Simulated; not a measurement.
**Al on a Ga site in AlGaN$_{2}$**

Method: DFT PBE, scalar-relativistic, plane waves, PAW. (420 eV cutoff, 2×2×2 k-mesh, shifted by half a step, Gaussian smearing of 0.01 eV, collinear spin in charge +1, -1 alone)

Host crystal, relaxed:

```xyz
4
Lattice="3.1683 0.0000 0.0000 0.0000 3.1683 0.0000 0.0000 0.0000 4.4631" Properties=species:S:1:pos:R:3 pbc="T T T"
Al    1.5841    1.5841    2.2316
Ga    0.0000    0.0000    0.0000
N     1.5841    0.0000    3.2950
N     0.0000    1.5841    1.1681
```

Supercell of 32 atoms, rows in host cell vectors: -2 0 -1; 2 0 -1; 0 -2 1. Atoms relax at the host's cell, keeping the symmetry that the supercell leaves at the site. The cell is small, so energies carry finite-size errors of tenths of an eV. The host's Kohn–Sham gap is 2.65 eV.

Starting moments were lost in some runs.

Defect: Al on a Ga site, charge 0.

Command:

```bash
dft run input.yaml --threads 4 --pin off --max-ram 6144MiB --backend cpu --events-out ev --progress --plain --runs-dir out
```

The input:

```yaml
crystal:
  lattice:
    - [-6.3365469572, 0.0, -4.4631407452]
    - [6.3365469572, 0.0, -4.4631407452]
    - [0.0, -6.3365469572, 4.4631407452]
  atoms:
    - { symbol: Al, position: [1.0, 0.75, 0.25] }
    - { symbol: Al, position: [0.25, 0.0, 0.75] }
    - { symbol: Al, position: [0.25, 0.5, 0.25] }
    - { symbol: Al, position: [0.75, 0.0, 0.25] }
    - { symbol: Al, position: [1.0, 0.25, 0.75] }
    - { symbol: Al, position: [0.5, 0.75, 0.75] }
    - { symbol: Al, position: [0.5, 0.25, 0.25] }
    - { symbol: Al, position: [0.75, 0.5, 0.75] }
    - { symbol: Al, position: [0.75, 0.75, 0.5] }
    - { symbol: Ga, position: [0.0, 0.0, 0.0] }
    - { symbol: Ga, position: [0.0, 0.5, 0.5] }
    - { symbol: Ga, position: [0.5, 0.0, 0.5] }
    - { symbol: Ga, position: [0.75, 0.25, 0.0] }
    - { symbol: Ga, position: [0.25, 0.75, 0.0] }
    - { symbol: Ga, position: [0.25, 0.25, 0.5] }
    - { symbol: Ga, position: [0.5, 0.5, 0.0] }
    - { symbol: "N", position: [0.0058625417, 0.7558625417, 0.5] }
    - { symbol: "N", position: [0.2558625417, 0.0058625417, 0.0] }
    - { symbol: "N", position: [0.2558625417, 0.5058625417, 0.5] }
    - { symbol: "N", position: [0.7558625417, 0.0058625417, 0.5] }
    - { symbol: "N", position: [0.0058625417, 0.2558625417, 0.0] }
    - { symbol: "N", position: [0.5058625417, 0.7558625417, 0.0] }
    - { symbol: "N", position: [0.5058625417, 0.2558625417, 0.5] }
    - { symbol: "N", position: [0.7558625417, 0.5058625417, 0.0] }
    - { symbol: "N", position: [0.9941374583, 0.9941374583, 0.25] }
    - { symbol: "N", position: [0.2441374583, 0.2441374583, 0.75] }
    - { symbol: "N", position: [0.2441374583, 0.7441374583, 0.25] }
    - { symbol: "N", position: [0.7441374583, 0.2441374583, 0.25] }
    - { symbol: "N", position: [0.9941374583, 0.4941374583, 0.75] }
    - { symbol: "N", position: [0.4941374583, 0.9941374583, 0.75] }
    - { symbol: "N", position: [0.4941374583, 0.4941374583, 0.25] }
    - { symbol: "N", position: [0.7441374583, 0.7441374583, 0.75] }
  host:
    lattice:
      - [3.1682734786, 0.0, 0.0]
      - [0.0, 3.1682734786, 0.0]
      - [0.0, 0.0, 4.4631407452]
    atoms:
      - { symbol: Al, position: [0.5, 0.5, 0.5] }
      - { symbol: Ga, position: [0.0, 0.0, 0.0] }
      - { symbol: "N", position: [0.5, 0.0, 0.7382749166] }
      - { symbol: "N", position: [0.0, 0.5, 0.2617250834] }
basis:
  ecutwfc: 420
  xc_grid: 2
kpoints:
  mp_grid: { grid: [2, 2, 2], shift: [0.5, 0.5, 0.5] }
hamiltonian:
  xc: pbe
scf:
  occupations: { method: gaussian, width: 0.01 }
output:
  forces: true
  stress: false
  eigenvalues: true
  charged_corrections:
    defect_position: [0.75, 0.75, 0.5]
    epsilon: [[9.6244, 0.0, 0.0], [0.0, 9.6244, 0.0], [0.0, 0.0, 9.6691]]
  write_density: true
  write_potential: true
  elf: true
  volumetric_format: npy
relax:
  adjacent_minimum: "off"
  f_tol: 0.025
  max_steps: 45
```

From the output:

```
Warning: RAYON_NUM_THREADS=4 ignored (pool sized by the plan → 4); use --threads N
Crystal: 32 atoms, lattice volume = 358.407 Å³
Basis set: ecut = 420 eV, 6979 PW (Γ), exchange–correlation on 108×108×108 points (8 copies of the dense FFT grid, shifted against one another)
Bands: 131, of which v1, the nominal top of the filled ones, is band 99 counted from 1 (98 counted from 0)
Symmetry: 8 space group operations
Space group: I-42m (ITA 121), of the structure as read, at distance tolerance 7.1e-5 Å
k-points: 3 of 8 (time reversal used)
relax step   1: F+E_penalty+E_count = -37493.08706314 eV  Δ(F+E_penalty+E_count) = +0.000e0 eV  max|allowed force component| = 7.843e-1 eV/Å  Δτ_max = 0.0000 Å
relax step   2: F+E_penalty+E_count = -37493.17204079 eV  Δ(F+E_penalty+E_count) = -8.498e-2 eV  max|allowed force component| = 3.914e-1 eV/Å  Δτ_max = 0.0299 Å
relax step   3: F+E_penalty+E_count = -37493.19471915 eV  Δ(F+E_penalty+E_count) = -2.268e-2 eV  max|allowed force component| = 5.757e-2 eV/Å  Δτ_max = 0.0249 Å
relax step   4: F+E_penalty+E_count = -37493.19590214 eV  Δ(F+E_penalty+E_count) = -1.183e-3 eV  max|allowed force component| = 9.631e-3 eV/Å  Δτ_max = 0.0045 Å
SCF converged after 6 iterations
Free energy (F): -37493.195902 eV
E sigma→0 (E₀):  -37493.195902 eV
Fermi energy:    9.627764 eV
```

The relaxation gained 0.11 eV in 4 steps. The run took of the order of 2 core-minutes.